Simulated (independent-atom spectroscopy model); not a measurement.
## Simulated characterisation of Sm₂TeO₂

Density 7.556 g/cm³ (from a cell in the Crystallography Open Database); formula mass 460 g/mol; mass fractions Sm 65.3 %, Te 27.7 %, O 7.0 %.

**X-ray fluorescence.** Simulated primary fluorescence of a thick homogeneous sample (Sherman equation, xraylib cascade cross sections); no secondary enhancement or detector response. Only a fixed set of main lines is modelled (Kα, Kβ; from Sc Lℓ, Lη, Lα, Lβ1-4,6,15, Lγ1-3; from Gd Mα and Mβ, which are rough), and Siegbahn partners within 80 eV are merged at their weighted mean. Lines under 1 keV or 0.3 % are left out.

Conditions: 15 keV photons, incidence 60°, take-off 40° from the surface.

| energy (keV) | assignment | relative intensity | depth (μm) |
| --- | --- | --- | --- |
| 3.768 | Te Lα1,2 | 8.7 | 1.4 |
| 4.029 | Te Lβ1 | 5.8 | 1.6 |
| 4.101 | Te Lβ3,4 | 3.8 | 1.7 |
| 4.302 | Te Lβ2,15 | 1.6 | 1.9 |
| 4.572 | Te Lγ1 | 0.78 | 1.6 |
| 4.829 | Te Lγ2,3 | 0.75 | 1.6 |
| 4.993 | Sm Lℓ | 3.1 | 1.6 |
| 5.589 | Sm Lη | 1.5 | 2.1 |
| 5.633 | Sm Lα1,2 | 100.0 | 2.1 |
| 6.196 | Sm Lβ4 | 12.0 | 2.6 |
| 6.206 | Sm Lβ1 | 73.4 | 2.6 |
| 6.317 | Sm Lβ3 | 18.2 | 2.7 |
| 6.370 | Sm Lβ6 | 1.2 | 2.8 |
| 6.587 | Sm Lβ2,15 | 23.4 | 3.0 |
| 7.183 | Sm Lγ1 | 10.5 | 2.2 |
| 7.482 | Sm Lγ2,3 | 5.3 | 2.0 |

The depth is the 1/e sampling depth of each line in this geometry.

**X-ray optical constants.** Computed refractive index n = 1 − δ + iβ (Henke tables, independent atoms, no near-edge structure). The attenuation length counts photoabsorption alone, and no critical angle is given where β exceeds 0.3 δ.

```tsv
hν (eV)	δ	β	attenuation length (μm)	critical angle (°)
196	1.506e-02	6.553e-03	0.0768	–
392.4	3.685e-03	1.515e-03	0.166	–
491	2.269e-03	8.737e-04	0.230	–
676.8	1.446e-03	8.800e-04	0.166	–
929.7	8.222e-04	3.805e-04	0.279	–
1253.6	5.246e-04	3.716e-04	0.212	–
1470	4.483e-04	2.554e-04	0.263	–
2130	2.591e-04	8.178e-05	0.566	–
6930.3	2.403e-05	4.309e-06	3.30	0.397
8047.8	1.905e-05	3.488e-06	3.51	0.354
```

The total electron density is 1.90 per Å³.

**Photon attenuation.** Calculated by the mixture rule from the Elam, Ravel and Sieber tables (narrow beam).

```tsv
hν (keV)	μ/ρ (cm²/g)	half-value layer (mm)	photo (%)	coherent (%)	incoherent (%)
2.01	2564	0.000358	99.7	0.3	0.0
15	70.59	0.0130	97.1	2.8	0.1
17.48	46.95	0.0195	96.3	3.5	0.2
20	32.84	0.0279	95.5	4.2	0.3
140.5	1.010	0.908	83.2	6.4	10.4
150	0.8604	1.07	81.3	6.7	12.0
165	0.6848	1.34	78.1	7.1	14.8
275	0.2364	3.88	54.6	8.0	37.4
356	0.1573	5.83	41.0	7.3	51.7
511	0.1023	8.97	25.0	5.6	69.4
```
